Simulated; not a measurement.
**Where the states of InP lie**

Space group F-43m (No. 216). a = 5.861 Å, b = 5.861 Å, c = 5.861 Å, α = 90.00°, β = 90.00°, γ = 90.00°
| atom | site | symmetry | x | y | z |
| --- | --- | --- | --- | --- | --- |
| In | 4a | -43m | 0.0000 | 0.0000 | 0.0000 |
| P | 4c | -43m | 0.2500 | 0.2500 | 0.2500 |

The runs use the primitive cell with vectors (0.000, 2.930, 2.930), (2.930, 0.000, 2.930), (2.930, 2.930, 0.000) Å, to which the k mesh refers.

It takes space group F-43m (No. 216, cubic). Conventional cell: a = 5.861 Å, b = 5.861 Å, c = 5.861 Å, α = 90.00°, β = 90.00°, γ = 90.00°. In (site symmetry -43m) is surrounded by 4 P at 2.54 Å. P (site symmetry -43m) has 4 In at 2.54 Å as nearest neighbours.

The cell is COD entry 1010146, as deposited and not checked against the literature; nothing was relaxed. It is an old determination, and later ones may differ.

Spin–orbit coupling is left out, though it moves levels of the heavy atoms by tenths of an eV or more.

All numbers below come from DFT, PBE, all-electron LAPW, scalar-relativistic.

Numerical set-up: a Γ-centred 11×11×11 k mesh, Fermi–Dirac smearing of 0.03 eV, basis error target 0.25 meV/atom, no spin polarisation.

States per eV and cell, averaged over 0.6 eV, from -9.4 to 3.6 eV, with energies (bin centres) from the valence-band top; empty bins are left out. The partial columns, the largest 4 alone, are projections on Löwdin-orthogonalised atomic shells (those that the program's projection atoms carry: the occupied ones and, for some elements, an empty d or f shell; other empty shells have no column), summed over atoms of an element. Weights on diffuse s and p shells depend on that basis and aren't pure angular character.

| E (eV) | total | P 3p | In 5p | In 5s | P 3s |
| --- | --- | --- | --- | --- | --- |
| -9.2 | 1.15 | 0.01 | 0.28 | 0.05 | 0.74 |
| -5.6 | 1.40 | 0.65 | 0.10 | 0.59 | 0.04 |
| -5.0 | 0.87 | 0.40 | 0.08 | 0.31 | 0.06 |
| -4.4 | 0.42 | 0.20 | 0.04 | 0.13 | 0.05 |
| -3.8 | 0.26 | 0.13 | 0.02 | 0.07 | 0.04 |
| -3.2 | 0.90 | 0.52 | 0.28 | 0.06 | 0.03 |
| -2.6 | 1.37 | 0.84 | 0.41 | 0.06 | 0.03 |
| -2.0 | 1.80 | 1.20 | 0.51 | 0.05 | 0.02 |
| -1.4 | 1.68 | 1.20 | 0.40 | 0.03 | 0.02 |
| -0.8 | 1.05 | 0.81 | 0.20 | 0.01 | 0.01 |
| -0.2 | 0.25 | 0.21 | 0.03 | 0.00 | 0.00 |
| 1.6 | 0.09 | 0.02 | 0.02 | 0.03 | 0.02 |
| 2.2 | 0.88 | 0.16 | 0.28 | 0.22 | 0.16 |
| 2.8 | 1.91 | 0.47 | 0.55 | 0.46 | 0.22 |
| 3.4 | 1.05 | 0.30 | 0.30 | 0.22 | 0.09 |

Problem. Which of the resolved shells contributes most in the top eV of the valence band?

Solution. P 3p, with 81 % of all states there; In 5p follows with 16 %.

Time and hardware: the run behind this (2 atoms in its input) took 30 s (wall time) on one thread (processor not recorded). Launch command: `dft run input.yaml --threads 1 --pin off --max-ram 2048MiB --backend cpu --events-out ev --progress --plain --runs-dir out`. The program was a development build.
